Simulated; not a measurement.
# SnPbO3: a relaxation

The task: find the equilibrium cell of SnPbO3.

Computed with an electronic-structure code (DFT PBE, scalar-relativistic, plane waves, PAW, unless a step's input says otherwise).

### Step 1. The system as given

Symmetry: Pm-3m, No. 221, cubic system. Conventional cell: a = 4.128 Å, b = 4.128 Å, c = 4.128 Å, α = 90.00°, β = 90.00°, γ = 90.00°. Sn (site symmetry m-3m) is surrounded by 6 O at 2.06 Å. Pb (site symmetry m-3m) is surrounded by 12 O at 2.92 Å. Around O (site symmetry 4/mmm) lie 2 Sn at 2.06 Å and 4 Pb at 2.92 Å.

Structure file:

```cif
data_structure
_symmetry_space_group_name_H-M 'Pm-3m'
_symmetry_Int_Tables_number 221
_cell_length_a 4.1277
_cell_length_b 4.1277
_cell_length_c 4.1277
_cell_angle_alpha 90.000
_cell_angle_beta 90.000
_cell_angle_gamma 90.000
_cell_volume 70.33
loop_
_atom_site_label
_atom_site_type_symbol
_atom_site_symmetry_multiplicity
_atom_site_Wyckoff_symbol
_atom_site_fract_x
_atom_site_fract_y
_atom_site_fract_z
_atom_site_occupancy
Sn1 Sn 1 b 0.50000 0.50000 0.50000 1
Pb1 Pb 1 a 0.00000 0.00000 0.00000 1
O1 O 3 c 0.50000 0.50000 0.00000 1
```

Source of the structure: the Materials Project (structure only).

### Step 2. Quick check of gap, pressure and forces

File input.yaml:

```yaml
crystal:
  lattice:
    - [4.127671, 0.0, 0.0]
    - [0.0, 4.127671, 0.0]
    - [0.0, 0.0, 4.127671]
  atoms:
    - { symbol: Sn, position: [0.5, 0.5, 0.5] }
    - { symbol: Pb, position: [0.0, 0.0, 0.0] }
    - { symbol: O, position: [0.5, 0.5, 0.0] }
    - { symbol: O, position: [0.5, 0.0, 0.5] }
    - { symbol: O, position: [0.0, 0.5, 0.5] }
basis:
  ecutwfc: 420
kpoints:
  mp_grid: { grid: [4, 4, 4] }
hamiltonian:
  xc: pbe
scf:
  occupations: { method: gaussian, width: 0.1 }
output:
  forces: true
  stress: true
  eigenvalues: true
```

The run is started by

```bash
dft run input.yaml --threads 4 --pin off --max-ram 9216MiB --backend cpu --events-out ev --progress --plain --runs-dir out
```

Standard output:

```text
[... 35 lines left out ...]
SCF 1 converged in 6 iterations: F = -19632.103241 eV  dr2 = 2.85e-9
SCF converged after 6 iterations
Free energy (F): -19632.103241 eV
Harris-Foulkes:  -19632.103241 eV  (|F-HF|=9.93e-10)
Internal energy: -19632.103241 eV  (E = F + TS)
E sigma→0 (E₀):  -19632.103241 eV
Fermi energy:    10.104305 eV
--- Per-component energies (eV) ---
  E_band       = -67.465292
  E_kinetic    = 998.887698
  E_local      = -2608.064471  (includes V_loc(G=0)·N_el)
  E_nonlocal   = 465.313408
  E_hartree    = 1196.804826
  E_xc         = -822.056294
  E_vxc        = -508.316826  (∫ρ·V_xc dr)
  E_paw        = -15024.226824  (= ΣΔE_a)
  E_vpaw       = -808.902454  (= ΣTr[D̂ρ^β])
  E_aug_tail   = 0.007461  (compensation charges beyond the density's cutoff)
  E_ewald      = -3838.769046
  E_smearing   = -0.000000  (= −TS)
  E_closure    = -0.000000  (closes the sum)
  Σ components = -19632.103241   (vs F -19632.103241, Δ=0.00e0)
--- Forces (eV/Å), atoms counted from 1 ---
  atom   1  Sn     0.00000000    -0.00000000     0.00000000
  atom   2  Pb    -0.00000000    -0.00000000    -0.00000000
  atom   3  O      0.00000000    -0.00000000     0.00000000
  atom   4  O     -0.00000000    -0.00000000    -0.00000000
  atom   5  O      0.00000000     0.00000000    -0.00000000
  max |Σ_I F_I| component: 2.55e-29 eV/Å
--- Stress (GPa, compression-positive) ---
       -0.469260      -0.000000       0.000000
       -0.000000      -0.469260       0.000000
        0.000000       0.000000      -0.469260
  P = ⅓ Tr σ = -0.4693 GPa (-4.693 kbar)
--- Band table (eV; the first three rows and the last of 10) ---
  k-point 0: bands = ["-11.0860", "-11.0860", "-10.2822", "-10.2822", "-10.2822", "-8.4394", "-6.0895", "-6.0895", "-5.9237", "-5.9237", "-5.9237", "-5.1282", "-5.1282", "3.6020", "4.5273", "4.5273", "4.5273", "8.3078", "8.3078", "8.3078", "8.5806", "8.5806", "8.5806", "10.5982", "16.3377", "16.3377", "16.3377", "19.2242"]
  k-point 1: bands = ["-11.0832", "-10.9392", "-10.2902", "-10.2902", "-10.2816", "-8.1757", "-6.2433", "-6.0385", "-5.9382", "-5.9382", "-5.9238", "-5.6373", "-5.1876", "3.0250", "4.7742", "4.7742", "4.9855", "8.1596", "8.1596", "8.4062", "8.4635", "8.5949", "8.5949", "12.3136", "14.3224", "15.7937", "15.7937", "19.9901"]
  k-point 2: bands = ["-11.0805", "-10.7862", "-10.2982", "-10.2982", "-10.2810", "-7.4523", "-7.1442", "-5.9791", "-5.9526", "-5.9526", "-5.9239", "-5.8455", "-5.2553", "2.7432", "4.9704", "5.0665", "5.0665", "7.8937", "7.8937", "8.3524", "8.6818", "8.6818", "9.2670", "12.2916", "14.7004", "15.3287", "15.3287", "19.7410"]
  k-point 9: bands = ["-10.5308", "-10.5308", "-10.3160", "-10.3160", "-10.3160", "-7.1557", "-7.1557", "-7.1557", "-5.8948", "-5.8948", "-5.7149", "-5.7149", "-5.7149", "0.7936", "3.9120", "5.9303", "5.9303", "5.9303", "8.8136", "8.8136", "9.5695", "9.5695", "9.5695", "15.6679", "15.6679", "15.6679", "16.6503", "16.6503"]
```

Wall time 0.66 s (4 threads of Intel Xeon Platinum 8259CL at 2.50GHz (Skylake/Cascade Lake), shared host); peak memory 0.43 GiB.

From the probe: pressure -0.5 GPa, largest force 0.00 eV/Å, gap on this mesh 1.00 eV. The gap decides the next run's mesh: 8×8×8 points and a smearing of 0.02 eV.

(Continued in part 2 of 2.)
